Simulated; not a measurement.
# CaF2 (Fluorite) (Fm-3m): reference runs

Aim: a first look at CaF2 (Fluorite) with PBE, on the cell as given and on a disturbed one.

Everything below comes from runs of the program. Logs are shortened: lines on timing, memory, paths and dates and some standing lists are left out, and cuts for length are marked.

### Step 1. The crystal as given

The structure is cubic, space group Fm-3m (No. 225). Conventional cell: a = 5.462 Å, b = 5.462 Å, c = 5.462 Å, α = 90.00°, β = 90.00°, γ = 90.00°. Ca (site symmetry m-3m) is surrounded by 8 F at 2.37 Å. F (site symmetry -43m) has 4 Ca at 2.37 Å as nearest neighbours.

### Step 2. Single point, PBE

input.yaml reads:

```yaml
crystal:
  lattice:
    - [0.0, 2.731, 2.731]
    - [2.731, 0.0, 2.731]
    - [2.731, 2.731, 0.0]
  atoms:
    - { symbol: Ca, position: [0.0, 0.0, 0.0] }
    - { symbol: F, position: [0.75, 0.75, 0.75] }
    - { symbol: F, position: [0.25, 0.25, 0.25] }
kpoints:
  mp_grid: { grid: [8, 8, 8] }
scf:
  occupations: { method: fermi_dirac, width: 0.05 }
hamiltonian:
  xc: pbe
  pseudopotentials: { kind: all_electron, lapw: { basis_error: 0.001 } }
output:
  forces: true
  stress: true
  eigenvalues: true
  populations: true
```

Potentials or basis: all-electron LAPW, scalar-relativistic.

The run is started by

```sh
$ dft run input.yaml --threads 2 --pin off --max-ram 6144MiB --backend cpu --events-out ev --progress --plain --runs-dir out
```

Standard output:

```text
Warning: RAYON_NUM_THREADS=2 ignored (pool sized by the plan → 2); use --threads N
Ca: projections on atomic orbitals take those of the free atom 1s2 2s2 2p6 3s2 3p6 4s2, of charge +0.00 (hamiltonian.pseudopotentials.projection_atoms)
F: projections on atomic orbitals take those of the free atom 1s2 2s2 2p5, of charge +0.00 (hamiltonian.pseudopotentials.projection_atoms)
LAPW: plane waves up to 8.255 Å⁻¹, error target 1.0e-3 eV per atom; small_component_spin mean_spin; F in spheres of 1.160 Å, 7 of its electrons in bands, Dirac shells []; Ca in spheres of 1.205 Å, 18 of its electrons in bands, Dirac shells [] (how accurate: hamiltonian.pseudopotentials.lapw.basis_error, Limitations)
Engine: dft, x86_64-unknown-linux-gnu
Pseudopotentials: kind: all_electron
Pseudopotential: Ca, LAPW, valence charge 18, lapw/all_electron/scalar/gaussian/Ca, Koelling and Harmon's equation, gaussian nucleus
Pseudopotential: F, LAPW, valence charge 7, lapw/all_electron/scalar/gaussian/F, Koelling and Harmon's equation, gaussian nucleus
Functional definition: PBE
  parameter kappa = 0.804
  parameter beta = 0.06672455060314922
  exchange = pbe_x(kappa = kappa, mu = beta*pi^2/3)
  correlation = pbe_c(beta = beta)
Crystal: 3 atoms, lattice volume = 40.738 Å³
Basis set: ecut = 259.63076482806656 eV, 387 PW (Γ), exchange–correlation at level 2
Bands: 20, of which v1, the nominal top of the filled ones, is band 16 counted from 1 (15 counted from 0)
Symmetry: 48 space group operations
Space group: Fm-3m (ITA 225), of the structure as read, at distance tolerance 3.4e-5 Å
k-points: 29 of 512
Non-local potential: Ca, projectors of the file, none
Non-local potential: F, projectors of the file, none
Initial density: superposition of atomic densities (chi_scale 0.1, normalization cell, long waves kept (reshape's long-wave potential 0.00 eV rms))
Initial wavefunctions: plane waves of lowest kinetic energy (no species holds an atomic orbital)
Functional: x = pbe(κ = 0.804, μ = 0.2195149727645171), c = pbe(β = 0.06672455060314922)
iter 1 solved again at ethr=3.44e-3 eV; its pass at ethr=1.00e-1 eV (dr2=1.10e0 eV) is discarded
SCF iter   1: F=—  HF=-23959.497698 eV  |F-HF|=—  |Δ(HF+E_count)|=         —  Δρ=4.77e-2  dr2=1.10e0  ethr=3.44e-3  ⟨swp⟩=2.0  Hψ=3739  notcnv=0
preconditioner: auto → none  [insulator: Δε(μ)=8.937 eV  Ē_g=19.747 eV  σ=0.050 eV  W_gap=1.00  n_scr=14 (ndim 8)  ℏωp=27.3 eV  f_vac=0.000  D(μ)=0.00/eV (n_scr^D=0)  ε∞_Penn≈2.9]
iter 2 solved again at ethr=1.56e-4 eV; its pass at ethr=3.44e-3 eV (dr2=5.00e-2 eV) is discarded
SCF iter   2: F=—  HF=-23958.485137 eV  |F-HF|=—  |Δ(HF+E_count)|=    1.01e0  Δρ=8.77e-3  dr2=5.00e-2  ethr=1.56e-4  ⟨swp⟩=2.0  Hψ=3278  notcnv=0
SCF iter   3: F=—  HF=-23958.238563 eV  |F-HF|=—  |Δ(HF+E_count)|=   2.47e-1  Δρ=1.05e-2  dr2=5.83e-2  ethr=1.56e-4  ⟨swp⟩=3.0  Hψ=2084  notcnv=0
SCF iter   4: F=—  HF=-23958.256359 eV  |F-HF|=—  |Δ(HF+E_count)|=   1.78e-2  Δρ=9.56e-4  dr2=6.31e-4  ethr=1.56e-4  ⟨swp⟩=2.8  Hψ=1891  notcnv=0
SCF iter   5: F=—  HF=-23958.256735 eV  |F-HF|=—  |Δ(HF+E_count)|=   3.76e-4  Δρ=3.05e-4  dr2=6.10e-5  ethr=1.97e-6  ⟨swp⟩=2.9  Hψ=1857  notcnv=0
SCF iter   6: F=—  HF=-23958.256768 eV  |F-HF|=—  |Δ(HF+E_count)|=   3.29e-5  Δρ=1.34e-4  dr2=9.97e-6  ethr=1.91e-7  ⟨swp⟩=3.0  Hψ=1906  notcnv=0
SCF iter   7: F=—  HF=-23958.256805 eV  |F-HF|=—  |Δ(HF+E_count)|=   3.73e-5  Δρ=3.84e-5  dr2=8.11e-7  ethr=3.11e-8  ⟨swp⟩=2.0  Hψ=1769  notcnv=0
SCF iter   8: F=-23958.256805 eV  HF=-23958.256805 eV  |F-HF|=2.39e-8  |Δ(HF+E_count)|=   7.66e-7  Δρ=4.41e-6  dr2=1.06e-8  ethr=2.53e-9  ⟨swp⟩=2.0  Hψ=1769  notcnv=0
SCF 1 converged in 8 iterations: F = -23958.256805 eV  dr2 = 1.06e-8
SCF converged after 8 iterations
Free energy (F): -23958.256805 eV
Harris-Foulkes:  -23958.256805 eV  (|F-HF|=2.39e-8)
Internal energy: -23958.256805 eV  (E = F + TS)
E sigma→0 (E₀):  -23958.256805 eV
Fermi energy:    7.355236 eV
--- Per-component energies (eV) ---
  E_band       = -2895.875250
  E_kinetic    = 24099.296492
  E_xc         = -1554.005885
  E_electrostatic = -46503.547411  (all electrons and nuclei)
  E_smearing   = -0.000000  (= −TS)
  E_closure    = 0.000000  (closes the sum)
  E_atoms      = -23940.924683  (free atoms, spherical and without spin; not in F)
  Σ components = -23958.256805   (vs F -23958.256805, Δ=0.00e0)
  Basis errors (estimates in eV, not in F): energy 4.0e-4 per atom: plane waves 3.6e-4 (2.0e-4 summed), levels above the bands 1.3e-62, relativity 1.3e-8, radial functions 3.3e-5, core shells 6.0e-9; eigenvalues (radial functions only) 4.1e-6; not estimated: angular momenta, meshes, grids; target (lapw.basis_error) 1.0e-3; muffin-tin radii F 1.160 Å, Ca 1.205 Å
--- Forces (eV/Å), atoms counted from 1 ---
  atom   1  Ca     0.00000000    -0.00000000     0.00000000
  atom   2  F      0.00000000     0.00000000    -0.00000000
  atom   3  F      0.00000000     0.00000000    -0.00000000
  max |Σ_I F_I| component: 2.78e-17 eV/Å
--- Stress (GPa, compression-positive) ---
        2.176121      -0.000000       0.000000
       -0.000000       2.176121      -0.000000
        0.000000      -0.000000       2.176121
  P = ⅓ Tr σ = 2.1761 GPa (21.761 kbar)
--- Band table (eV; the first three rows and the last of 29) ---
  k-point 0: bands = ["-399.3435", "-319.6992", "-319.6992", "-319.6992", "-32.3974", "-16.2876", "-15.5189", "-13.3322", "-13.3322", "-13.3322", "1.5351", "1.5351", "1.5351", "3.3827", "3.3827", "3.3827", "10.9312", "12.8083", "12.8083", "14.8622"]
  k-point 1: bands = ["-399.3435", "-319.6992", "-319.6992", "-319.6992", "-32.3926", "-16.3276", "-15.5582", "-13.3383", "-13.3383", "-13.2638", "1.6051", "1.6051", "1.6617", "3.2030", "3.3116", "3.3116", "11.3307", "12.8409", "12.8409", "14.7133"]
  k-point 2: bands = ["-399.3435", "-319.6992", "-319.6992", "-319.6992", "-32.3809", "-16.3950", "-15.6856", "-13.3531", "-13.3531", "-13.0916", "1.7891", "1.7891", "1.9615", "2.8258", "3.1301", "3.1301", "12.2341", "12.9182", "12.9182", "14.4780"]
  k-point 28: bands = ["-399.3435", "-319.6992", "-319.6992", "-319.6992", "-32.3533", "-16.2728", "-16.2728", "-13.4380", "-12.9976", "-12.9976", "1.3887", "1.5118", "2.5982", "2.5982", "3.3609", "3.5480", "12.0864", "13.3865", "13.5713", "13.5713"]
--- Löwdin populations: 3 sites ---
  site symbol       q [e]
     0     Ca     18.2671
     1      F      9.7658
     2      F      9.7658
  spilling = 0.005301 (of n_electrons = 38.000000)
```

populations.tsv:

```text
# site	symbol	l	j	q
# orbitals = lowdin
# n_electrons = 38.000000
# spilling = 0.005301
# projection_atom_Ca: 1s2 2s2 2p6 3s2 3p6 4s2
# projection_atom_F: 1s2 2s2 2p5
0	Ca	0_1S	-	1.999992
0	Ca	0_2S	-	1.999491
0	Ca	0_3S	-	1.983424
0	Ca	0_4S	-	0.291428
0	Ca	1_2P	-	5.999986
0	Ca	1_3P	-	5.992750
1	F	0_1S	-	1.999497
1	F	0_2S	-	1.932885
1	F	1_2P	-	5.833372
2	F	0_1S	-	1.999497
2	F	0_2S	-	1.932885
2	F	1_2P	-	5.833372
```

Run time: 6.7 s. Hardware: 2 threads of AMD EPYC 7R43 (Zen 3), shared host; peak memory 0.29 GiB.

Results:

* Free energy: -23958.2568 eV
* Pressure: 2.2 GPa
* Band gap on the k mesh: 7.29 eV, indirect (least direct gap 7.55 eV)
* Loewdin charges: Ca +1.73; F -0.77 e

Caveat: the atomic charges don't sum to the cell's charge.

### Step 3. Single point, PBE (atoms moved at random, drawn with an rms of 0.05 Å)

Edit input.yaml of step 2 so:

```diff
@@ -6,5 +6,5 @@
   atoms:
-    - { symbol: Ca, position: [0.0, 0.0, 0.0] }
-    - { symbol: F, position: [0.75, 0.75, 0.75] }
-    - { symbol: F, position: [0.25, 0.25, 0.25] }
+    - { symbol: Ca, position: [0.01836, -0.007385, -0.010609] }
+    - { symbol: F, position: [0.742994, 0.754325, 0.758069] }
+    - { symbol: F, position: [0.252469, 0.239748, 0.241844] }
 kpoints:
```

Potentials or basis: all-electron LAPW, scalar-relativistic.

The run is started by

```sh
$ dft run input.yaml --threads 2 --pin off --max-ram 6144MiB --backend cpu --events-out ev --progress --plain --runs-dir out
```

Standard output:

```text
Warning: RAYON_NUM_THREADS=2 ignored (pool sized by the plan → 2); use --threads N
Ca: projections on atomic orbitals take those of the free atom 1s2 2s2 2p6 3s2 3p6 4s2, of charge +0.00 (hamiltonian.pseudopotentials.projection_atoms)
F: projections on atomic orbitals take those of the free atom 1s2 2s2 2p5, of charge +0.00 (hamiltonian.pseudopotentials.projection_atoms)
LAPW: plane waves up to 8.514 Å⁻¹, error target 1.0e-3 eV per atom; small_component_spin mean_spin; F in spheres of 1.119 Å, 7 of its electrons in bands, Dirac shells []; Ca in spheres of 1.166 Å, 18 of its electrons in bands, Dirac shells [] (how accurate: hamiltonian.pseudopotentials.lapw.basis_error, Limitations)
[... 9 set-up lines as earlier in the session ...]
Crystal: 3 atoms, lattice volume = 40.738 Å³
Basis set: ecut = 276.14826752097537 eV, 411 PW (Γ), exchange–correlation at level 2
Bands: 20, of which v1, the nominal top of the filled ones, is band 16 counted from 1 (15 counted from 0)
Symmetry: 1 space group operations
Space group: P1 (ITA 1), of the structure as read, at distance tolerance 3.4e-5 Å
k-points: 260 of 512 (time reversal used)
[... 5 set-up lines as earlier in the session ...]
iter 1 solved again at ethr=3.96e-3 eV; its pass at ethr=1.00e-1 eV (dr2=1.27e0 eV) is discarded
SCF iter   1: F=—  HF=-23959.481547 eV  |F-HF|=—  |Δ(HF+E_count)|=         —  Δρ=5.11e-2  dr2=1.27e0  ethr=3.96e-3  ⟨swp⟩=2.0  Hψ=33813  notcnv=0
preconditioner: auto → none  [insulator: Δε(μ)=8.917 eV  Ē_g=19.749 eV  σ=0.050 eV  W_gap=1.00  n_scr=14 (ndim 8)  ℏωp=27.3 eV  f_vac=0.000  D(μ)=0.00/eV (n_scr^D=0)  ε∞_Penn≈2.9]
iter 2 solved again at ethr=1.67e-4 eV; its pass at ethr=3.96e-3 eV (dr2=5.35e-2 eV) is discarded
SCF iter   2: F=—  HF=-23958.462576 eV  |F-HF|=—  |Δ(HF+E_count)|=    1.02e0  Δρ=9.40e-3  dr2=5.36e-2  ethr=1.67e-4  ⟨swp⟩=2.0  Hψ=29743  notcnv=0
SCF iter   3: F=—  HF=-23958.214883 eV  |F-HF|=—  |Δ(HF+E_count)|=   2.48e-1  Δρ=1.09e-2  dr2=6.32e-2  ethr=1.67e-4  ⟨swp⟩=3.0  Hψ=18864  notcnv=0
SCF iter   4: F=—  HF=-23958.232498 eV  |F-HF|=—  |Δ(HF+E_count)|=   1.76e-2  Δρ=1.01e-3  dr2=6.86e-4  ethr=1.67e-4  ⟨swp⟩=2.6  Hψ=16807  notcnv=0  defer=1
SCF iter   5: F=—  HF=-23958.232921 eV  |F-HF|=—  |Δ(HF+E_count)|=   4.23e-4  Δρ=3.22e-4  dr2=6.51e-5  ethr=2.14e-6  ⟨swp⟩=3.0  Hψ=16689  notcnv=0
SCF iter   6: F=—  HF=-23958.232959 eV  |F-HF|=—  |Δ(HF+E_count)|=   3.74e-5  Δρ=1.38e-4  dr2=1.06e-5  ethr=2.04e-7  ⟨swp⟩=3.0  Hψ=17162  notcnv=0
SCF iter   7: F=—  HF=-23958.232962 eV  |F-HF|=—  |Δ(HF+E_count)|=   3.73e-6  Δρ=4.17e-5  dr2=9.72e-7  ethr=3.32e-8  ⟨swp⟩=2.0  Hψ=15860  notcnv=0
SCF iter   8: F=—  HF=-23958.232961 eV  |F-HF|=—  |Δ(HF+E_count)|=   8.76e-7  Δρ=1.04e-5  dr2=5.95e-8  ethr=3.04e-9  ⟨swp⟩=2.1  Hψ=15883  notcnv=0
SCF iter   9: F=-23958.232961 eV  HF=-23958.232961 eV  |F-HF|=6.40e-10  |Δ(HF+E_count)|=   3.37e-8  Δρ=1.30e-6  dr2=7.61e-10  ethr=1.86e-10  ⟨swp⟩=3.0  Hψ=16387  notcnv=0
SCF 1 converged in 9 iterations: F = -23958.232961 eV  dr2 = 7.61e-10
SCF converged after 9 iterations
Free energy (F): -23958.232961 eV
Harris-Foulkes:  -23958.232961 eV  (|F-HF|=6.40e-10)
Internal energy: -23958.232961 eV  (E = F + TS)
E sigma→0 (E₀):  -23958.232961 eV
Fermi energy:    7.351514 eV
--- Per-component energies (eV) ---
  E_band       = -2895.707187
  E_kinetic    = 24099.503623
  E_xc         = -1554.046069
  E_electrostatic = -46503.690515  (all electrons and nuclei)
  E_smearing   = -0.000000  (= −TS)
  E_closure    = 0.000000  (closes the sum)
  E_atoms      = -23940.924683  (free atoms, spherical and without spin; not in F)
  Σ components = -23958.232961   (vs F -23958.232961, Δ=0.00e0)
  Basis errors (estimates in eV, not in F): energy 4.2e-4 per atom: plane waves 3.9e-4 (2.3e-4 summed), levels above the bands 2.1e-62, relativity 1.4e-8, radial functions 2.5e-5, core shells 1.7e-8; eigenvalues (radial functions only) 4.2e-6; not estimated: angular momenta, meshes, grids; target (lapw.basis_error) 1.0e-3; muffin-tin radii F 1.119 Å, Ca 1.166 Å
--- Forces (eV/Å), atoms counted from 1 ---
  atom   1  Ca     0.16768090    -0.15272346    -0.21107853
  atom   2  F     -0.39721315     0.02565424     0.06364819
  atom   3  F      0.22953392     0.12706901     0.14742953
  max |Σ_I F_I| component: 1.67e-6 eV/Å
--- Stress (GPa, compression-positive) ---
        2.611394       0.046462       0.044368
        0.046462       2.447429       0.943949
        0.044368       0.943949       2.417284
  P = ⅓ Tr σ = 2.4920 GPa (24.920 kbar)
--- Band table (eV; the first three rows and the last of 260) ---
  k-point 0: bands = ["-399.3292", "-319.6880", "-319.6851", "-319.6816", "-32.3886", "-16.2953", "-15.5221", "-13.3289", "-13.3209", "-13.3195", "1.4946", "1.5322", "1.5825", "3.3600", "3.3897", "3.3932", "10.9164", "12.8187", "12.8243", "14.7528"]
  k-point 1: bands = ["-399.3292", "-319.6880", "-319.6851", "-319.6816", "-32.3838", "-16.3283", "-15.5649", "-13.3330", "-13.3269", "-13.2570", "1.5611", "1.5989", "1.6989", "3.1954", "3.3152", "3.3243", "11.3267", "12.8422", "12.8621", "14.6235"]
  k-point 2: bands = ["-399.3292", "-319.6880", "-319.6851", "-319.6816", "-32.3724", "-16.3800", "-15.7000", "-13.3463", "-13.3398", "-13.0976", "1.7450", "1.7560", "1.9778", "2.8371", "3.1352", "3.1617", "12.2683", "12.8932", "12.9606", "14.3868"]
  k-point 259: bands = ["-399.3292", "-319.6880", "-319.6851", "-319.6816", "-32.3541", "-16.4942", "-15.9126", "-13.3702", "-13.3612", "-12.7742", "2.1791", "2.2184", "2.3294", "2.4545", "2.6957", "2.7850", "12.9678", "13.0818", "13.2886", "14.3577"]
--- Löwdin populations: 3 sites ---
  site symbol       q [e]
     0     Ca     18.2667
     1      F      9.7656
     2      F      9.7656
  spilling = 0.005319 (of n_electrons = 38.000000)
```

Run time: 94 s. Hardware: 2 threads of AMD EPYC 7R43 (Zen 3), shared host; peak memory 0.66 GiB.

Results:

* Free energy: -23958.2330 eV
* Pressure: 2.5 GPa
* Largest force: 0.403 eV/Å
* Band gap on the k mesh: 7.27 eV, indirect (least direct gap 7.52 eV)
* Loewdin charges: Ca +1.73; F -0.77 e

Forces in eV/Å, atoms in the order of the input:
```
Ca   0.168 -0.153 -0.211
F   -0.397  0.026  0.064
F    0.230  0.127  0.147
```

Levels at points of the mesh, in eV from the valence-band top:
| k point | band 12 | band 13 | band 14 | band 15 | band 16 | band 17 | band 18 | band 19 | band 20 |
| --- | --- | --- | --- | --- | --- | --- | --- | --- | --- |
| (0.00, 0.00, 0.00) | -2.12 | -2.07 | -0.29 | -0.26 | -0.26 | 7.27 | 9.17 | 9.17 | 11.10 |
| (0.00, 0.00, -0.50) | -1.55 | -1.28 | -1.24 | -0.86 | -0.73 | 9.32 | 9.44 | 9.78 | 10.76 |
| (0.00, -0.50, 0.00) | -1.54 | -1.27 | -1.25 | -0.87 | -0.73 | 9.32 | 9.44 | 9.79 | 10.74 |
| (0.00, -0.50, -0.50) | -1.67 | -1.64 | -0.44 | -0.32 | 0.00 | 8.10 | 9.53 | 10.07 | 10.74 |
| (-0.50, 0.00, 0.00) | -1.46 | -1.27 | -1.24 | -0.93 | -0.80 | 9.30 | 9.46 | 9.63 | 10.77 |
| (-0.50, 0.00, -0.50) | -1.67 | -1.65 | -0.39 | -0.37 | -0.01 | 8.13 | 9.51 | 10.07 | 10.83 |
| (-0.50, -0.50, 0.00) | -1.67 | -1.65 | -0.39 | -0.36 | -0.01 | 8.13 | 9.52 | 10.07 | 10.84 |
| (-0.50, -0.50, -0.50) | -1.43 | -1.32 | -1.20 | -0.95 | -0.87 | 9.32 | 9.43 | 9.64 | 10.71 |

Caveat: the atomic charges don't sum to the cell's charge. A k mesh can miss the band edges.
